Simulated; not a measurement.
The system is Bi.

```xyz
1
Lattice="-1.9814 1.9814 1.9814 1.9814 -1.9814 1.9814 1.9814 1.9814 -1.9814" Properties=species:S:1:pos:R:3 pbc="T T T"
Bi    0.0000    0.0000    0.0000
```

This isn't the form of Bi at room conditions, which is rhombohedral.

| Property | Result |
| --- | --- |
| Program | unnamed code |
| Task | relaxation of cell and atoms |
| Functional | RPBE |
| Dispersion | D3(BJ) |
| Potentials or basis | built-in PAW |
| Cutoff | 420 eV (not typed: the program's choice for these potentials) |
| k mesh | 9 × 9 × 9 |
| Occupations | fermi-dirac, width 0.05 eV |
| Spin | no spin polarisation |

At the start: volume 31.12 Å³/atom.

Where does the relaxation end?

It ends after 6 steps and the volume is 22.51 Å³/atom (-27.6 %); space group Im-3m (No. 229, to 0.05 Å).

Step by step:
```csv
step,energy change (eV),largest force (eV/Å),volume (Å³)
1,0.0000,0.0000,31.12
2,-0.5197,0.0000,26.78
3,-0.7848,0.0000,22.87
4,-0.7870,0.0000,22.35
5,-0.7875,0.0000,22.51
6,-0.7859,0.0000,22.51
```

Final structure:
```cif
data_structure
_symmetry_space_group_name_H-M 'P 1'
_symmetry_Int_Tables_number 1
_cell_length_a 3.0810
_cell_length_b 3.0810
_cell_length_c 3.0810
_cell_angle_alpha 109.471
_cell_angle_beta 109.471
_cell_angle_gamma 109.471
_cell_volume 22.51
loop_
_atom_site_label
_atom_site_type_symbol
_atom_site_fract_x
_atom_site_fract_y
_atom_site_fract_z
_atom_site_occupancy
Bi1 Bi 0.00000 0.00000 0.00000 1
```

Caveat: the volume moved by over 15 %; the plane-wave basis is chosen anew once the cell has moved, so the energies of steps on either side of that aren't comparable; pairwise dispersion overbinds metals, which lowers pressure and volume; the PAW data sets come from PBE, with cores solved anew for the run's functional, which leaves a small shift of forces and pressure.

A run of the RPBE+D3(BJ) cell relaxation behind this took 2.4 s of wall time on 2 threads of Intel Xeon Platinum 8375C (Ice Lake), with a peak memory of 0.36 GiB. The command was `dft run input.yaml --threads 2 --pin off --max-ram 5632MiB --backend cpu --events-out ev --progress --plain --runs-dir out`. The host was shared, so the time is rough. The program was a development build.
